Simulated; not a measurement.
# MgTe: response to strain, part 2 of 2

Aim: deform MgTe (equal xx and yy strain of -1 %) and compute stress, forces and field gradients with LAPW, PAW and all-electron datasets made for the crystal.

DFT PBEsol; a database cell (COD). «Crystal datasets» are all-electron PAW datasets made for this crystal. Earlier steps stand in the parts before.

## Step 5: All-electron PAW on datasets made for the crystal

Input file input.yaml:

```yaml
crystal:
  lattice:
    - [4.4946020006, 0.0, 0.0]
    - [-2.2473010003, 3.8924395124, 0.0]
    - [0.0, 0.0, 7.395]
  atoms:
    - { symbol: Mg, position: [0.3333333333, 0.6666666667, 0.0] }
    - { symbol: Mg, position: [0.6666666667, 0.3333333333, 0.5] }
    - { symbol: Te, position: [0.3333333333, 0.6666666667, 0.37] }
    - { symbol: Te, position: [0.6666666667, 0.3333333333, 0.87] }
kpoints:
  mp_grid: { grid: [9, 9, 5] }
scf:
  occupations: { method: fermi_dirac, width: 0.03 }
hamiltonian:
  xc: pbesol
  pseudopotentials: { kind: all_electron, datasets: crystal }
output:
  forces: true
  stress: true
  eigenvalues: true
  efg: { contact_densities: true }
```

The run is started by

```bash
dft run input.yaml --threads 1 --pin off --max-ram 6144MiB --backend cpu --events-out ev --progress --plain --runs-dir out
```

The log of the run:

```text
hamiltonian.pseudopotentials.datasets: crystal makes datasets for this crystal and solves the spheres of its atoms anew in each pass: cutoff 220.0 eV, the density's 880.0 eV; for an error of 0.50 meV an atom under PBE, 2.0 meV for the cell; an energy difference from a run of another recipe may be off by several times the error for the cell, under r2SCAN by more, where some 0.1 meV an atom stays at smaller errors; Mg in spheres of 1.360 Å, 10 of its electrons in bands; Te in spheres of 1.376 Å, 16 of its electrons in bands
Te: output.efg is read without spin–orbit coupling, which moves field gradients at and beside such atoms by some per cent and up to a factor of two; PAW files take it under magnetization.noncollinear and magnetization.spin_orbit
Engine: dft
Pseudopotentials: kind: all_electron
Pseudopotential: Mg, paw, valence charge 10, recommended cutoff 220 eV (normal), Koelling and Harmon's equation, gaussian nucleus
Pseudopotential: Te, paw, valence charge 16, recommended cutoff 220 eV (normal), Koelling and Harmon's equation, gaussian nucleus
Functional definition: PBEsol
  exchange = pbesol_x
  correlation = pbesol_c
Crystal: 4 atoms, lattice volume = 129.375 Å³
Basis set: ecut = 220 eV, 989 PW (Γ), exchange–correlation on 48×48×72 points (8 copies of the dense FFT grid, shifted against one another)
Bands: 32, of which v1, the nominal top of the filled ones, is band 26 counted from 1 (25 counted from 0)
Symmetry: 12 space group operations
Space group: P63mc (ITA 186), of the structure as read, at distance tolerance 5.1e-5 Å
k-points: 36 of 405 (time reversal used)
Non-local potential: Mg, projectors of the file, l = 0: 3, l = 1: 3
Non-local potential: Te, projectors of the file, l = 0: 1, l = 1: 1, l = 2: 2
PAW form: soft (Blöchl's): semilocal exchange-correlation on the pseudo side does not see the compensation charge
PAW one-centre angular grid: Mg, 110 points (default); XC on its mesh's 2011 points in the sphere
PAW one-centre angular grid: Te, 590 points (default); XC on its mesh's 1857 points in the sphere
Initial density: superposition of atomic densities (neutral atoms: chi_scale 0, normalization atom)
Initial wavefunctions: pseudopotential atomic-orbital guess
Functional: x = pbesol(κ = 0.804, μ = 0.12345679012345678), c = pbesol(β = 0.046)
iter 1 solved again at ethr=2.81e-3 eV; its pass at ethr=1.00e-1 eV (dr2=1.46e0 eV) is discarded
SCF iter   1: F=—  HF=-380494.814492 eV  |F-HF|=—  |Δ(HF+E_count)|=         —  Δρ=2.49e-2  dr2=1.43e0  ethr=2.81e-3  ⟨swp⟩=4.3  Hψ=6299  notcnv=0
preconditioner: auto → Resta (q_TF=auto, 2.344 Å⁻¹)  ε∞=3.1  [insulator: Δε(μ)=2.790 eV  Ē_g=8.998 eV  σ=0.030 eV  W_gap=1.00  n_scr=34 (ndim 8)  ℏωp=13.1 eV  f_vac=0.034  D(μ)=0.00/eV (n_scr^D=0)  ε∞_Penn≈3.1]
SCF iter   2: F=—  HF=-380494.513399 eV  |F-HF|=—  |Δ(HF+E_count)|=   3.01e-1  Δρ=1.34e-2  dr2=3.55e-1  ethr=2.75e-3  ⟨swp⟩=3.1  Hψ=2625  notcnv=0  defer=1
iter 3 solved again at ethr=3.51e-5 eV; its pass at ethr=6.83e-4 eV (dr2=1.83e-2 eV) is discarded
SCF iter   3: F=—  HF=-380494.466715 eV  |F-HF|=—  |Δ(HF+E_count)|=   4.67e-2  Δρ=3.53e-3  dr2=1.73e-2  ethr=3.51e-5  ⟨swp⟩=3.8  Hψ=5585  notcnv=0  defer=7
SCF iter   4: F=—  HF=-380494.469342 eV  |F-HF|=—  |Δ(HF+E_count)|=   2.63e-3  Δρ=1.58e-3  dr2=3.37e-3  ethr=3.32e-5  ⟨swp⟩=2.8  Hψ=2334  notcnv=0  defer=10
SCF iter   5: F=—  HF=-380494.471170 eV  |F-HF|=—  |Δ(HF+E_count)|=   1.83e-3  Δρ=2.19e-4  dr2=9.23e-5  ethr=6.48e-6  ⟨swp⟩=3.3  Hψ=2510  notcnv=0  defer=2
SCF iter   6: F=—  HF=-380494.471310 eV  |F-HF|=—  |Δ(HF+E_count)|=   1.40e-4  Δρ=8.77e-5  dr2=1.88e-5  ethr=1.77e-7  ⟨swp⟩=3.1  Hψ=2983  notcnv=0  defer=2
SCF iter   7: F=—  HF=-380494.471340 eV  |F-HF|=—  |Δ(HF+E_count)|=   3.01e-5  Δρ=3.00e-5  dr2=1.69e-6  ethr=3.61e-8  ⟨swp⟩=3.1  Hψ=2399  notcnv=0  defer=2
SCF iter   8: F=—  HF=-380494.471340 eV  |F-HF|=—  |Δ(HF+E_count)|=   1.45e-7  Δρ=9.52e-6  dr2=8.97e-8  ethr=3.26e-9  ⟨swp⟩=3.2  Hψ=3038  notcnv=0  defer=2
SCF iter   9: F=—  HF=-380494.471355 eV  |F-HF|=—  |Δ(HF+E_count)|=   1.47e-5  Δρ=6.26e-6  dr2=2.08e-8  ethr=1.73e-10  ⟨swp⟩=4.0  Hψ=3229  notcnv=0
SCF iter  10: F=—  HF=-380494.471348 eV  |F-HF|=—  |Δ(HF+E_count)|=   6.30e-6  Δρ=3.45e-5  dr2=3.01e-6  ethr=4.01e-11  ⟨swp⟩=4.8  Hψ=3473  notcnv=0
SCF iter  11: F=—  HF=-380494.471354 eV  |F-HF|=—  |Δ(HF+E_count)|=   6.00e-6  Δρ=1.22e-5  dr2=4.09e-7  ethr=4.01e-11  ⟨swp⟩=4.3  Hψ=3336  notcnv=0
SCF iter  12: F=-380494.471355 eV  HF=-380494.471355 eV  |F-HF|=1.11e-8  |Δ(HF+E_count)|=   3.48e-7  Δρ=1.95e-6  dr2=9.06e-9  ethr=4.01e-11  ⟨swp⟩=4.0  Hψ=3305  notcnv=0
SCF 1 converged in 12 iterations: F = -380494.471352 eV  dr2 = 9.06e-9
  Residual-converged pass: ⟨swp⟩=3.9  Hψ=2314  notcnv=0  max |occ|·‖R‖ = 6.6e-6 eV (tolerance 6.7e-6 eV)  dr2=9.38e-9  dr2_onsite=1.02e-8  max |Δocc| = 0.0e0
SCF converged after 12 iterations
Free energy (F): -380494.471352 eV
Harris-Foulkes:  -380494.471352 eV  (|F-HF|=1.11e-8)
Internal energy: -380494.471352 eV  (E = F + TS)
E sigma→0 (E₀):  -380494.471352 eV
Past the cutoff: the bands carry plane waves up to 1.75 times it, of which those up to 1.5 times it add -0.000318 eV an atom, each by itself; the spheres take 0.000759 eV an atom off the energy for waves past 1.75 times it
By the cutoff:   a pressure is off by up to 0.009 GPa (1.2 times the spheres' own share and the shells' term, over an atom's volume, and 0.004 GPa: a bound that held against runs at twice the plane waves)
Past the cutoffs: a stress includes 0.0032 GPa for waves and charges beyond them, in addition to the slope of what the spheres take
In the spheres:  the bands' charges fall short by 1.7e-6 e at most (sound up to 1e-3)
Fermi energy:    6.910135 eV
--- Per-component energies (eV) ---
  The terms above E_closure are by the made datasets' own strengths, without shells solved beside the bands.
--- Forces (eV/Å), atoms counted from 1 ---
  atom   1  Mg    -0.00000000    -0.00000000    -0.14542421
  atom   2  Mg     0.00000000     0.00000000    -0.14542421
  atom   3  Te     0.00000000    -0.00000000     0.14541712
  atom   4  Te    -0.00000000     0.00000000     0.14541712
  max |Σ_I F_I| component: 1.42e-5 eV/Å
--- Stress (GPa, compression-positive) ---
        1.052950       0.000000       0.000000
        0.000000       1.052950       0.000000
        0.000000       0.000000       1.517227
  P = ⅓ Tr σ = 1.2077 GPa (12.077 kbar)
--- PAW observables at the nuclei: V_zz in 10²¹ V/m², potentials from the cell's mean, atoms counted from 1 ---
  atom   1  Mg V_zz =    -0.176275   η = 0.0000   by run symmetry: allowed
            electrostatic potential = -1098.478513 V   contact ρ = 7768.564703 e/Å³
  atom   2  Mg V_zz =    -0.176275   η = 0.0000   by run symmetry: allowed
            electrostatic potential = -1098.478513 V   contact ρ = 7768.564703 e/Å³
  atom   3  Te V_zz =    +1.214201   η = 0.0000   by run symmetry: allowed
            electrostatic potential = -8642.115213 V   contact ρ = 1466446.084264 e/Å³
  atom   4  Te V_zz =    +1.214201   η = 0.0000   by run symmetry: allowed
            electrostatic potential = -8642.115213 V   contact ρ = 1466446.084264 e/Å³
--- Band table (eV; the first three rows and the last of 36) ---
  k-point 0: bands = ["-69.0869", "-69.0869", "-36.0358", "-36.0358", "-36.0358", "-36.0358", "-36.0340", "-36.0339", "-29.4726", "-29.4723", "-29.4679", "-29.4679", "-29.4677", "-29.4677", "-29.4587", "-29.4587", "-29.4584", "-29.4584", "-4.7953", "-4.1459", "2.1352", "5.1501", "5.1501", "5.5168", "5.6440", "5.6440", "8.1328", "8.7000", "10.9570"]
  k-point 1: bands = ["-69.0869", "-69.0869", "-36.0358", "-36.0358", "-36.0358", "-36.0358", "-36.0340", "-36.0339", "-29.4726", "-29.4723", "-29.4679", "-29.4679", "-29.4677", "-29.4677", "-29.4587", "-29.4587", "-29.4584", "-29.4584", "-4.7425", "-4.2197", "2.3657", "4.9417", "5.1928", "5.1928", "5.5918", "5.5918", "8.6654", "8.7989", "10.9701"]
  k-point 2: bands = ["-69.0869", "-69.0869", "-36.0358", "-36.0358", "-36.0358", "-36.0358", "-36.0340", "-36.0340", "-29.4725", "-29.4724", "-29.4678", "-29.4678", "-29.4678", "-29.4678", "-29.4586", "-29.4586", "-29.4585", "-29.4585", "-4.5968", "-4.3986", "3.0047", "3.9277", "5.3086", "5.3086", "5.4607", "5.4607", "9.0537", "9.2095", "11.0866"]
  k-point 35: bands = ["-69.0869", "-69.0869", "-36.0360", "-36.0360", "-36.0359", "-36.0359", "-36.0339", "-36.0339", "-29.4720", "-29.4720", "-29.4681", "-29.4681", "-29.4678", "-29.4677", "-29.4584", "-29.4583", "-29.4583", "-29.4583", "-3.9716", "-3.9716", "2.5754", "2.5754", "3.4050", "3.7137", "4.8250", "4.8250", "9.5821", "9.5821", "10.0670"]
```

Run time: 49 s. Hardware: 1 thread of Arm Neoverse V1, shared host; peak memory 0.74 GiB.


## Step 6: Stress and forces compared

Stress (GPa, compression positive):

```
          method    xx    yy    zz    yz    xz    xy
            LAPW  1.05  1.05  1.52  0.00  0.00  0.00
             PAW  1.06  1.06  1.53  0.00  0.00  0.00
crystal datasets  1.05  1.05  1.52  0.00  0.00  0.00
```

Forces (eV/Å):

```
atom  LAPW x  LAPW y  LAPW z  PAW x  PAW y   PAW z  crystal datasets x  crystal datasets y  crystal datasets z
 Mg1   0.000   0.000  -0.145  0.000  0.000  -0.145               0.000               0.000              -0.145
 Mg2   0.000   0.000  -0.145  0.000  0.000  -0.145               0.000               0.000              -0.145
 Te3   0.000   0.000   0.145  0.000  0.000   0.145               0.000               0.000               0.145
 Te4   0.000   0.000   0.145  0.000  0.000   0.145               0.000               0.000               0.145
```

| method | pressure (GPa) | gap on the k mesh (eV) | largest force (eV/Å) | Vzz Mg1 (10²¹ V/m²) | Vzz Te3 (10²¹ V/m²) | SCF cycles, all passes |
| --- | --- | --- | --- | --- | --- | --- |
| LAPW | 1.21 | 2.49 | 0.145 | – | – | 8 |
| PAW | 1.22 | 2.49 | 0.145 | -0.17 | 1.23 | 6 |
| crystal datasets | 1.21 | 2.49 | 0.145 | -0.18 | 1.21 | 12 |

## Step 7: Outcome

This closing draws on all 2 parts.

```
                                 quantity                                           value
                                 pressure  LAPW 1.21, PAW 1.22, crystal datasets 1.21 GPa
largest shear or deviatoric stress (LAPW)                                        0.31 GPa
```

What this shows: The largest part of the stress beyond the pressure is 0.31 GPa in size, in the zz component; the atoms are carried along and not relaxed. No run of the undeformed cell stands beside it, so the pressure holds what the given cell had before the change. PAW: stress within 0.01 GPa of LAPW, forces within 1 meV/Å. Crystal datasets: stress within 0.01 GPa of LAPW, forces within 1 meV/Å. Spin-orbit coupling is left out, though the cell holds Te; in elements this heavy it can shift bands and gaps by tenths of an eV.

These are semilocal Kohn-Sham gaps, which aren't the measured quantity. Such gaps usually fall short of the measured ones; spin-orbit coupling, left out here, narrows gaps with Te, so the two errors partly cancel.
